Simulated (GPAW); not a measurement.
# Ga in GPAW: further runs, part 2 of 3

GPAW 26.7.0.

### Step 3. Relaxation of the atoms, PBE (the (1 1 0) slab of Ga, cut from the database cell, not relaxed)

Contents of run.py:

```python
import numpy as np
from ase.constraints import FixAtoms
from ase.io import read, write
from ase.optimize import BFGS
from gpaw import GPAW, PW

atoms = read('Ga.xyz')
atoms.pbc = (True, True, False)
atoms.set_constraint(FixAtoms([0, 1, 2]))

calc = GPAW(mode=PW(450),
            xc='PBE',
            kpts={'size': (9, 9, 1), 'gamma': True},
            occupations={'name': 'fermi-dirac', 'width': 0.05},
            nbands=22,
            convergence={'density': 1e-05, 'energy': 1e-05},
            maxiter=150,
            poissonsolver={'dipolelayer': 'xy'},
            symmetry={'extra_ids': [1, 1, 1, 0, 0, 0], 'tolerance': 0.001},
            txt='gpaw.txt')
atoms.calc = calc
opt = BFGS(atoms, trajectory='relax.traj', logfile='-')
done = opt.run(fmax=0.02, steps=60)
calc.write('gs.gpw')
write('result.traj', atoms)
print('Converged:', done)
print('Cell:', atoms.cell.cellpar().round(4))
print('Volume:', round(atoms.get_volume(), 4))
print(atoms.get_scaled_positions().round(5))

v = calc.get_electrostatic_potential().mean(axis=(0, 1))
z = np.arange(len(v)) * atoms.cell[2, 2] / len(v)
ef = calc.get_fermi_level()
np.savetxt('planar.dat', np.c_[z, v], fmt='%.4f')
below, above = np.interp([1.5, atoms.cell[2, 2] - 1.5], z, v) - ef
print(f'Work functions: bottom {below:.4f} eV, top {above:.4f} eV')
print('Dipole moment:', *calc.get_dipole_moment().round(5), 'e A')
```

Contents of Ga.xyz:

```xyz
6
Lattice="2.9851085407 -0.0000000000 0.0000000000 0.3437091101 2.9652549718 -0.0000000000 0.0000000000 0.0000000000 24.9277792079" Properties=species:S:1:pos:R:3 pbc="T T T"
Ga     1.6644088254      1.4826274859      7.5000000000
Ga     0.0000000000      0.0000000000      9.4855558416
Ga     1.6644088254      1.4826274859     11.4711116831
Ga     0.0000000000      0.0000000000     13.4566675247
Ga     1.6644088254      1.4826274859     15.4422233663
Ga     0.0000000000      0.0000000000     17.4277792079
```

Potentials or basis: GPAW PAW data sets (gpaw-data 1.2.1), pw.

Command:

```sh
OMP_NUM_THREADS=1 python run.py
```

gpaw.txt:

```text
__  _  _
 | _ |_)|_||  |
 |__||  | ||/\| - 26.7.0

Input parameters:
  mode=PW(ecut=450.00000000000006),
  convergence={'density': 1e-05, 'energy': 1e-05},
  kpts=MonkhorstPack(size=(9, 9, 1), gamma=True),
  maxiter=150,
  nbands=22,
  occupations=Occupations(name='fermi-dirac', width=0.05),
  poissonsolver=PoissonSolver(dipolelayer='xy'),
  symmetry=Symmetry(extra_ids=array([1, 1, 1, 0, 0, 0]), tolerance=0.001),
  xc=XC(name='PBE')

Diagonalizing LCAO Hamiltonian
Converting LCAO to pw mode

       Ga

            Ga

       Ga

            Ga

       Ga

            Ga

Atoms  # Å, Bohr magnetons
|   | symbol |        x |        y |         z |    initial magnetic moments |
|---|--------|----------|----------|-----------|-----------------------------|
| 0 |     Ga | 1.664409 | 1.482627 |  7.500000 | ( 0.0000,  0.0000,  0.0000) |
| 1 |     Ga | 0.000000 | 0.000000 |  9.485556 | ( 0.0000,  0.0000,  0.0000) |
| 2 |     Ga | 1.664409 | 1.482627 | 11.471112 | ( 0.0000,  0.0000,  0.0000) |
| 3 |     Ga | 0.000000 | 0.000000 | 13.456668 | ( 0.0000,  0.0000,  0.0000) |
| 4 |     Ga | 1.664409 | 1.482627 | 15.442223 | ( 0.0000,  0.0000,  0.0000) |
| 5 |     Ga | 0.000000 | 0.000000 | 17.427779 | ( 0.0000,  0.0000,  0.0000) |

Unit cell  # Å
| periodic |        x |         y |         z |   lengths |    angles |
|----------|----------|-----------|-----------|-----------|-----------|
|      yes | 2.985109 | -0.000000 |  0.000000 |  2.985109 | 90.000000 |
|      yes | 0.343709 |  2.965255 | -0.000000 |  2.985109 | 90.000000 |
|       no | 0.000000 |  0.000000 | 24.927779 | 24.927779 | 83.388228 |

Number of symmetries: 4
Symmetry operations  # r_c * U_cc + t_c -> r_c
|   | kind |            matrix            |
|---|------|------------------------------|
| 0 |  E   |  1, 0, 0,  0, 1, 0,  0, 0, 1 |
| 1 |  σ   |  0, 1, 0,  1, 0, 0,  0, 0, 1 |
| 2 |  σ   |  0,-1, 0, -1, 0, 0,  0, 0, 1 |
| 3 |  C2  | -1, 0, 0,  0,-1, 0,  0, 0, 1 |

BZ-sampling:
  Number of BZ points: 81
  Number of IBZ points: 25

  Monkhorst-Pack size: [9, 9, 1]
  Monkhorst-Pack shift: [0, 0, 0]

K-points  # in reciprocal-cell coordinates
|     |                                coordinates |     weight |
|-----|--------------------------------------------|------------|
|   0 | (  0.00000000,   0.00000000,   0.00000000) | 0.01234568 |
|   1 | (  0.11111111,  -0.11111111,   0.00000000) | 0.02469136 |
|   2 | (  0.11111111,   0.00000000,   0.00000000) | 0.04938272 |
|   3 | (  0.11111111,   0.11111111,   0.00000000) | 0.02469136 |
|   4 | (  0.22222222,  -0.22222222,   0.00000000) | 0.02469136 |
|   5 | (  0.22222222,  -0.11111111,   0.00000000) | 0.04938272 |
|   6 | (  0.22222222,   0.00000000,   0.00000000) | 0.04938272 |
|   7 | (  0.22222222,   0.11111111,   0.00000000) | 0.04938272 |
|   8 | (  0.22222222,   0.22222222,   0.00000000) | 0.02469136 |
|   9 | (  0.33333333,  -0.33333333,   0.00000000) | 0.02469136 |
| ... |                                            |            |
|  24 | (  0.44444444,   0.44444444,   0.00000000) | 0.02469136 |

Plane wave coefficients: 4828
Cutoff: 450.00000000000006 eV

Spin-components: 1 (collinear spins)
Bands:           22
Projectors:      30
Spin-degeneracy: 2
Datatype:        complex128

Parallelization:
  kpt:    1
  domain: 1
  band:   1

Density:
  Valence electrons: 18.0
  Components: 1
  Grid points: [ 15  15 125]
  Charge: 0.0  # |e|

Potential:
  Grid points: [ 15  15 125]

species:
  Ga:
    name:    Gallium
    Z:       31.0
    valence: 3
    core:    28
    charge:  0.0  # [|e|]
    compensation charges:
      type: gauss
      rc: 0.37  # [Å]
      lmax: 2
    cutoffs:
      filter: 2.06  # [Å]
      core: 4.17  # [Å]
    projectors
    | kind |    occ | energy [eV] | rcut [Å] |
    |------|--------|-------------|----------|
    |   4s |  2.000 |      -8.945 |    1.164 |
    |   4p |  1.000 |      -2.580 |    1.164 |
    |    s |        |      18.266 |    1.164 |
    |    p |        |      24.631 |    1.164 |
    |    d |        |       0.000 |    1.164 |

    Using partial waves for Ga as LCAO basis

Reference energy: -317308.029174  # eV

eigensolver:
  PPCG
  Converge bands: occupied
  niter=2

density mixing:
  MSR1-Mixer
  Pratt-step length: 0.05
  Maximum mixing coefficient: 0.75
  Old densities: 10
  SVD Regularization: 0.005
  Good broyden scale: 1.0
  Trust region scale: 1.0
  Backstep threshold: 4.0
  History deletion threshold: 6.0
  Fourier metric: weight=20.0, sigma=0.015

occupation numbers:
  Fermi-Dirac:
    width: 0.0500  # eV

<gpaw.new.pw.poisson.DipoleLayerPWPoissonSolver object>
xc functional:
  name: PBE with 2 nearest neighbor stencil

convergence criteria:
- Maximum integral of absolute [dens]ity change: 1e-05 electrons / valence electron
- Maximum [total energy] change in last 3 cyles: 1e-05 eV / valence electron
- Maximum integral of absolute [eigenst]ate change: 4e-08 eV^2 / valence electron
maximum number of iterations: 150

SCF iterations
|iter     | |      energy | eigst |  dens |
|---------|-|-------------|-------|-------|
|iter:   1| |  -16.880077 | -0.67 |       |
|iter:   2| |  -16.846096 | -2.48 | -1.03 |
|iter:   3| |  -17.254213 | -2.71 | -1.08 |
|iter:   4| |  -16.903636 | -2.96 | -1.06 |
|iter:   5| |  -23.646514 | -2.70 | -1.36 |
|iter:   6| |  -16.789538 | -2.65 | -0.53 |
|iter:   7| |  -21.966905 | -2.98 | -2.01 |
|iter:   8| |  -16.783381 | -3.09 | -0.59 |
|iter:   9| |  -16.782507 | -4.94 | -2.46 |
|iter:  10| |  -16.782543 | -5.85 | -2.83 |
|iter:  11| |  -16.782653c| -6.01 | -2.89 |
|iter:  12| |  -16.782455 | -6.84 | -2.83 |
|iter:  13| |  -16.782451 | -7.86c| -3.39 |
|iter:  14| |  -16.782449c| -8.01c| -3.89 |
|iter:  15| |  -16.782449c| -8.53c| -4.62 |
|iter:  16| |  -16.782449c| -9.20c| -5.34c|

Converged in 16 steps
Energy contributions relative to reference atoms: (reference = -317308.029174)

Energy contributions:
  Kinetic:          53.231052
  Coulomb:         -42.778558
  Zero:              0.048504
  External:          0.000000
  Xc:              -27.272713
  Entropy:          -0.021467
  Spinorbit:         0.000000
  ----------------------------
  Free energy:     -16.793183
  Extrapolated:    -16.782449
[... 42 lines left out ...]
            Ga

       Ga

            Ga

       Ga

            Ga

Atoms  # Å, Bohr magnetons
|   | symbol |        x |        y |         z |    initial magnetic moments |
|---|--------|----------|----------|-----------|-----------------------------|
| 0 |     Ga | 1.664409 | 1.482627 |  7.500000 | ( 0.0000,  0.0000,  0.0000) |
| 1 |     Ga | 0.000000 | 0.000000 |  9.485556 | ( 0.0000,  0.0000,  0.0000) |
| 2 |     Ga | 1.664409 | 1.482627 | 11.471112 | ( 0.0000,  0.0000,  0.0000) |
| 3 |     Ga | 0.000000 | 0.000000 | 13.456617 | ( 0.0000,  0.0000,  0.0000) |
| 4 |     Ga | 1.664409 | 1.482627 | 15.441511 | ( 0.0000,  0.0000,  0.0000) |
| 5 |     Ga | 0.000000 | 0.000000 | 17.431958 | ( 0.0000,  0.0000,  0.0000) |

Unit cell  # Å
| periodic |        x |         y |         z |   lengths |    angles |
|----------|----------|-----------|-----------|-----------|-----------|
|      yes | 2.985109 | -0.000000 |  0.000000 |  2.985109 | 90.000000 |
|      yes | 0.343709 |  2.965255 | -0.000000 |  2.985109 | 90.000000 |
|       no | 0.000000 |  0.000000 | 24.927779 | 24.927779 | 83.388228 |

convergence criteria:
- Maximum integral of absolute [dens]ity change: 1e-05 electrons / valence electron
- Maximum [total energy] change in last 3 cyles: 1e-05 eV / valence electron
- Maximum integral of absolute [eigenst]ate change: 4e-08 eV^2 / valence electron
maximum number of iterations: 150
[... 75 lines left out ...]
            Ga

       Ga

            Ga

       Ga

            Ga

Atoms  # Å, Bohr magnetons
|   | symbol |         x |        y |         z |    initial magnetic moments |
|---|--------|-----------|----------|-----------|-----------------------------|
| 0 |     Ga |  1.664409 | 1.482627 |  7.500000 | ( 0.0000,  0.0000,  0.0000) |
| 1 |     Ga |  0.000000 | 0.000000 |  9.485556 | ( 0.0000,  0.0000,  0.0000) |
| 2 |     Ga |  1.664409 | 1.482627 | 11.471112 | ( 0.0000,  0.0000,  0.0000) |
| 3 |     Ga |  0.000000 | 0.000000 | 13.455138 | ( 0.0000,  0.0000,  0.0000) |
| 4 |     Ga |  1.664409 | 1.482627 | 15.429481 | ( 0.0000,  0.0000,  0.0000) |
| 5 |     Ga | -0.000000 | 0.000000 | 17.522220 | ( 0.0000,  0.0000,  0.0000) |

Unit cell  # Å
| periodic |        x |         y |         z |   lengths |    angles |
|----------|----------|-----------|-----------|-----------|-----------|
|      yes | 2.985109 | -0.000000 |  0.000000 |  2.985109 | 90.000000 |
|      yes | 0.343709 |  2.965255 | -0.000000 |  2.985109 | 90.000000 |
|       no | 0.000000 |  0.000000 | 24.927779 | 24.927779 | 83.388228 |

convergence criteria:
- Maximum integral of absolute [dens]ity change: 1e-05 electrons / valence electron
- Maximum [total energy] change in last 3 cyles: 1e-05 eV / valence electron
- Maximum integral of absolute [eigenst]ate change: 4e-08 eV^2 / valence electron
maximum number of iterations: 150
[... 1364 lines left out ...]
No gap
No difference between direct/indirect transitions
vacuum-level: 5.350  # V
Workfunctions: 4.026, 4.184 eV (top, bottom)

Forces  # eV/Ang
|       x |        y |        z |
|---------|----------|----------|
| 0.00000 | -0.00000 | -0.36005 |  # Ga   0
| 0.00000 |  0.00000 |  0.11347 |  # Ga   1
| 0.00000 |  0.00000 |  0.25342 |  # Ga   2
| 0.00000 |  0.00000 | -0.00678 |  # Ga   3
| 0.00000 |  0.00000 | -0.01466 |  # Ga   4
| 0.00000 |  0.00000 |  0.01487 |  # Ga   5

# Writing to gs.gpw (mode='')
```

It took 15 min on 1 thread of Arm Neoverse V1, shared host; peak memory 0.24 GiB.

Results:

```yaml
Free_energy: -16.8505 eV
Energy_gained_by_relaxing: 9.3 meV/atom
Ionic_steps: 15
Band_gap_on_the_k_mesh: none (metal or under the smearing width)
Dipole_across_the_slab: 0.01 e·Å
Work_function_of_the_upper_face: 4.03 eV
Work_function_of_the_lower_face: 4.18 eV
```

The path:
| step | energy change (eV) | largest force (eV/Å) |
| --- | --- | --- |
| 1 | 0.0000 | 0.2925 |
| 2 | -0.0012 | 0.2938 |
| 3 | -0.0145 | 0.3257 |
| 4 | -0.0155 | 0.3332 |
| 5 | -0.0178 | 0.3465 |
| 6 | -0.0216 | 0.3623 |
| 7 | -0.0275 | 0.3748 |
| 8 | -0.0326 | 0.3753 |
| 9 | -0.0368 | 0.3658 |
| 10 | -0.0387 | 0.3547 |
| 11 | -0.0405 | 0.3473 |
| 12 | -0.0448 | 0.3404 |
| 13 | -0.0508 | 0.3422 |
| 14 | -0.0552 | 0.3530 |
| 15 | -0.0561 | 0.3600 |

Final structure:
```
Ga
1.0
     2.98511    0.00000    0.00000
     0.34371    2.96525    0.00000
     0.00000    0.00000   24.92778
Ga
6
Direct
  0.50000 0.50000 0.30087
  0.00000 0.00000 0.38052
  0.50000 0.50000 0.46017
  0.00000 0.00000 0.54606
  0.50000 0.50000 0.63216
  0.00000 0.00000 0.71808
```

Caveat: the cutoff is short for stress and forces, so pressures can be off by a GPa or more; the real-space grid changes only in steps as the cell moves.

### Step 4. Relaxation of the atoms, PBEsol (the (1 1 0) slab of Ga, cut from the database cell, not relaxed)

Edit run.py of step 3 so:

```diff
@@ -4,3 +4,5 @@
 from ase.optimize import BFGS
-from gpaw import GPAW, PW
+from gpaw import GPAW, PW, setup_paths
+
+setup_paths.insert(0, '.')
 
@@ -11,3 +13,3 @@
 calc = GPAW(mode=PW(450),
-            xc='PBE',
+            xc='PBEsol',
             kpts={'size': (9, 9, 1), 'gamma': True},
```

Ga.xyz is that of step 3.

Potentials or basis: PAW data sets generated in the run's folder for this functional, pw.

Command:

```sh
gpaw-setup -f PBEsol Ga
OMP_NUM_THREADS=1 python run.py
```

gpaw.txt:

```text
__  _  _
 | _ |_)|_||  |
 |__||  | ||/\| - 26.7.0

Input parameters:
  mode=PW(ecut=450.00000000000006),
  convergence={'density': 1e-05, 'energy': 1e-05},
  kpts=MonkhorstPack(size=(9, 9, 1), gamma=True),
  maxiter=150,
  nbands=22,
  occupations=Occupations(name='fermi-dirac', width=0.05),
  poissonsolver=PoissonSolver(dipolelayer='xy'),
  symmetry=Symmetry(extra_ids=array([1, 1, 1, 0, 0, 0]), tolerance=0.001),
  xc=XC(name='PBEsol')

Diagonalizing LCAO Hamiltonian
Converting LCAO to pw mode

       Ga

            Ga

       Ga
[... 5 lines left out ...]
            Ga

Atoms  # Å, Bohr magnetons
|   | symbol |        x |        y |         z |    initial magnetic moments |
|---|--------|----------|----------|-----------|-----------------------------|
| 0 |     Ga | 1.664409 | 1.482627 |  7.500000 | ( 0.0000,  0.0000,  0.0000) |
[... 459 lines left out ...]
|iter:   7| |  -19.259326c| -7.97c| -4.16 |
|iter:   8| |  -19.259326c| -7.95c| -4.40 |
|iter:   9| |  -19.259326c| -8.07c| -4.44 |
|iter:  10| |  -19.259325c| -8.69c| -4.70 |
|iter:  11| |  -19.259326c| -8.96c| -4.67 |
|iter:  12| |  -19.259326c| -9.56c| -4.97 |
|iter:  13| |  -19.259326c|-10.10c| -5.40c|

Converged in 13 steps
Energy contributions relative to reference atoms: (reference = -317066.612362)

Energy contributions:
  Kinetic:          48.950319
  Coulomb:         -39.179407
  Zero:              0.025008
  External:          0.000000
  Xc:              -29.044259
  Entropy:          -0.021976
  Spinorbit:         0.000000
  ----------------------------
  Free energy:     -19.270314
  Extrapolated:    -19.259326
[... 472 lines left out ...]
            Ga

Atoms  # Å, Bohr magnetons
|   | symbol |         x |        y |         z |    initial magnetic moments |
|---|--------|-----------|----------|-----------|-----------------------------|
| 0 |     Ga |  1.664409 | 1.482627 |  7.500000 | ( 0.0000,  0.0000,  0.0000) |
| 1 |     Ga |  0.000000 | 0.000000 |  9.485556 | ( 0.0000,  0.0000,  0.0000) |
| 2 |     Ga |  1.664409 | 1.482627 | 11.471112 | ( 0.0000,  0.0000,  0.0000) |
| 3 |     Ga |  0.000000 | 0.000000 | 13.448104 | ( 0.0000,  0.0000,  0.0000) |
| 4 |     Ga |  1.664409 | 1.482627 | 15.447525 | ( 0.0000,  0.0000,  0.0000) |
| 5 |     Ga | -0.000000 | 0.000000 | 17.467019 | ( 0.0000,  0.0000,  0.0000) |
[... 393 lines left out ...]
Forces  # eV/Ang
|        x |       y |        z |
|----------|---------|----------|
|  0.00000 | 0.00000 | -0.09702 |  # Ga   0
| -0.00000 | 0.00000 |  0.07120 |  # Ga   1
|  0.00000 | 0.00000 |  0.02241 |  # Ga   2
|  0.00000 | 0.00000 |  0.00875 |  # Ga   3
| -0.00000 | 0.00000 | -0.01846 |  # Ga   4
|  0.00000 | 0.00000 |  0.01303 |  # Ga   5

# Writing to gs.gpw (mode='')
```

stdout:

```text
Step          Energy          fmax
BFGS:    0      -19.269070        0.088131
BFGS:    1      -19.269220        0.083717
BFGS:    2      -19.270287        0.031652
BFGS:    3      -19.270314        0.032828
BFGS:    4      -19.270607        0.032363
BFGS:    5      -19.270690        0.021313
BFGS:    6      -19.270722        0.028012
BFGS:    7      -19.270746        0.030063
BFGS:    8      -19.270804        0.030803
BFGS:    9      -19.270918        0.029040
BFGS:   10      -19.271086        0.024596
BFGS:   11      -19.271241        0.018459
Converged: True
Cell: [ 2.9851  2.9851 24.9278 90.     90.     83.3882]
Volume: 220.6509
[[0.5     0.5     0.30087]
 [0.      0.      0.38052]
 [0.5     0.5     0.46017]
 [0.      0.      0.54024]
 [0.5     0.5     0.62074]
 [0.      0.      0.7018 ]]
Work functions: bottom 4.2922 eV, top 4.2581 eV
Dipole moment: -25.76426 -22.95037 0.00059 e A
```

planar.dat:

```text
0.0000 5.3382
0.0997 5.3432
0.1994 5.3478
0.2991 5.3517
0.3988 5.3543
0.4986 5.3552
[... 242 lines left out ...]
24.7284 5.3285
24.8281 5.3331
```

It took 10 min on 1 thread of Arm Neoverse V1, shared host; peak memory 0.24 GiB.

Results:

| Item | Value |
| --- | --- |
| Free energy | -19.2712 eV |
| Energy gained by relaxing | 0.2 meV/atom |
| Ionic steps | 12 |
| Band gap on the k mesh | none (metal or under the smearing width) |
| Dipole across the slab | 0.00 e·Å |
| Work function of the upper face | 4.26 eV |
| Work function of the lower face | 4.29 eV |

Step by step:
```
step  energy change (eV)  largest force (eV/Å)
   1              0.0000                0.0881
   2             -0.0001                0.0887
   3             -0.0010                0.0967
   4             -0.0010                0.0969
   5             -0.0013                0.0989
   6             -0.0014                0.0989
   7             -0.0014                0.0983
   8             -0.0015                0.0976
   9             -0.0015                0.0968
  10             -0.0015                0.0961
  11             -0.0015                0.0957
  12             -0.0014                0.0970
```

Final structure:
```yaml
crystal:
  lattice:
    - [2.98511, 0.00000, 0.00000]
    - [0.34371, 2.96525, 0.00000]
    - [0.00000, 0.00000, 24.92778]
  atoms:
    - { symbol: Ga, position: [0.50000, 0.50000, 0.30087] }
    - { symbol: Ga, position: [0.00000, 0.00000, 0.38052] }
    - { symbol: Ga, position: [0.50000, 0.50000, 0.46017] }
    - { symbol: Ga, position: [0.00000, 0.00000, 0.54024] }
    - { symbol: Ga, position: [0.50000, 0.50000, 0.62074] }
    - { symbol: Ga, position: [0.00000, 0.00000, 0.70180] }
```

Caveat: the cutoff is short for stress and forces, so pressures can be off by a GPa or more; the real-space grid changes only in steps as the cell moves.

(Continued in part 3 of 3.)
